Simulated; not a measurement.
TaN: what a set of calculations says

Plane-wave DFT with scalar-relativistic PAW potentials. The crystal relaxes under PBE to P6_3mc with a = 3.152 Å, c = 6.105 Å, 13.13 Å³/atom. No spin polarisation.

```
Ta N
1.0
     3.15189    0.00000    0.00000
    -1.57595    2.72962    0.00000
     0.00000    0.00000    6.10500
Ta N
2 2
Cartesian
  0.0000 1.8197 0.1865
  1.5759 0.9099 3.2390
  0.0000 1.8197 2.1639
  1.5759 0.9099 5.2164
```

Each line comes from a run of its own, at the level named and at that level's relaxed cell.

- Compression. PBE: B0 = 237 GPa, B' = 3.9.
- Elasticity. PBE: B = 246, G = 72, E = 197 GPa, ν = 0.37 (Hill).
- Under pressure. r2SCAN: at 90 GPa the volume is 79.3 % of its rest value, relaxed within the start's symmetry (group found there: P6_3mc).

All values are for 0 K without zero-point motion.

Spin–orbit coupling is left out, which can shift energies with elements as heavy as these.

This wurtzite form isn't the usual stable structure of the compound.

Cost: 17 of the runs behind this (inputs of 4 atoms) took 42 s to 3.6 min of wall time each (median 67 s), on 1 to 2 threads of various AMD EPYC and Arm Neoverse processors. The hosts were shared with other jobs. The program was a development build.
